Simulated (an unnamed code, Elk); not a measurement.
## Do two all-electron codes agree on NbRh?

```xyz
4
Lattice="4.5100 0.0000 0.0000 0.0000 2.8130 0.0000 0.0000 0.0000 4.8080" Properties=species:S:1:pos:R:3 pbc="T T T"
Nb    1.1275    0.0000    0.8751
Nb    3.3825    0.0000    3.9329
Rh    1.1275    1.4065    3.2310
Rh    3.3825    1.4065    1.5770
```

Atom numbers follow the list: Nb1, Nb2, Rh3, Rh4.

Conventional cell: a = 4.510 Å, b = 2.813 Å, c = 4.808 Å, α = 90.00°, β = 90.00°, γ = 90.00°. Nb (atom 1) has 8 Rh at 2.74 to 2.83 Å and 4 Nb at 2.81 to 2.85 Å as nearest neighbours. Rh (atom 3) has 8 Nb at 2.74 to 2.83 Å and 4 Rh at 2.80 to 2.81 Å as nearest neighbours.

The cell comes from COD entry 1522782, which wasn't checked; take it as a given geometry.

All numbers are computed: DFT, PBE, all-electron LAPW, scalar-relativistic (unnamed code); DFT, PBE, all-electron APW+lo, Dirac cores, scalar-relativistic bands (Elk 11.2.3 with local patches).

For LAPW: a Γ-centred 8×13×8 k mesh, Fermi–Dirac smearing of 0.03 eV, basis error target 0.5 meV/atom, no spin polarisation. Elk uses a Γ-centred 7×10×6 k mesh, Fermi–Dirac smearing of 0.0816 eV, R·Kmax = 8 on the mean sphere radius, lmax = 10.

Levels are in eV from the Fermi level of each run, named by the unnamed code's filling and matched by band index.

Q: Give the gap or its absence and band levels at some symmetry points as each program finds them.

A: Gap: none: bands cross the Fermi level, a metal.
```csv
quantity,unnamed code,Elk,difference
"third level below zero at T (0.000, 0.500, 0.500)",-0.853,-0.863,-0.010
"highest filled level at T (0.000, 0.500, 0.500)",-0.165,-0.175,-0.010
"lowest empty level at T (0.000, 0.500, 0.500)",0.066,0.056,-0.010
"third empty level at T (0.000, 0.500, 0.500)",1.431,1.429,-0.002
"third level below zero at Γ (0.000, 0.000, 0.000)",-0.600,-0.614,-0.014
"highest filled level at Γ (0.000, 0.000, 0.000)",-0.106,-0.121,-0.015
"lowest empty level at Γ (0.000, 0.000, 0.000)",0.286,0.281,-0.005
"third empty level at Γ (0.000, 0.000, 0.000)",3.039,3.037,-0.002
"third level below zero at R (0.500, 0.500, 0.500)",-3.779,-3.788,-0.009
"highest filled level at R (0.500, 0.500, 0.500)",-1.027,-1.034,-0.007
"lowest empty level at R (0.500, 0.500, 0.500)",0.608,0.604,-0.004
"third empty level at R (0.500, 0.500, 0.500)",1.028,1.026,-0.002
```

Q: How closely do the listed levels (all under 8 eV) agree, and where least?

A: On average within 7 meV; the largest difference is 15 meV, for the highest filled level at Γ (0.000, 0.000, 0.000). Mesh, smearing or basis can differ between the runs, so the differences give a measure of numerical error and don't rank the programs.

Wall time with 4 atoms in the input: unnamed code, 2.7 min, on one thread (processor not recorded). Time covers all that its run computed. The unnamed code was a development build.
